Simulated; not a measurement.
Zr: equation of state with r2SCAN

Zr:

```xyz
2
Lattice="3.2320 0.0000 0.0000 -1.6160 2.7990 0.0000 0.0000 0.0000 5.1470" Properties=species:S:1:pos:R:3 pbc="T T T"
Zr    1.6160    0.9330    3.8603
Zr    0.0000    1.8660    1.2868
```

| Quantity | Value |
| --- | --- |
| Program | unnamed code |
| Task | equation of state |
| Functional | r2SCAN |
| Potentials or basis | all-electron LAPW, scalar-relativistic |
| Basis error allowed | 0.001 eV/atom |
| k mesh | 9 × 9 × 5 |
| Occupations | fermi-dirac, width 0.05 eV |
| Spin | no spin polarisation |

The equilibrium volume is 23.49 Å³/atom. The bulk modulus at fixed shape and positions is 96 GPa and the pressure derivative of the bulk modulus is 3.2.

Energy against volume, from the lowest point:
```tsv
volume (Å³/atom)	energy (meV/atom)
21.884	35.87
22.350	17.31
22.815	5.51
23.281	0.00
23.746	0.28
24.212	5.87
24.678	16.32
```

All runs of the series together: 57 s on 1 thread of AMD EPYC 7R13 Processor (Zen 3), on a shared host.

Caveat: the cell was scaled at fixed shape and fractional positions, which overstates the stiffness of a crystal with free parameters, most of all of layers and chains.
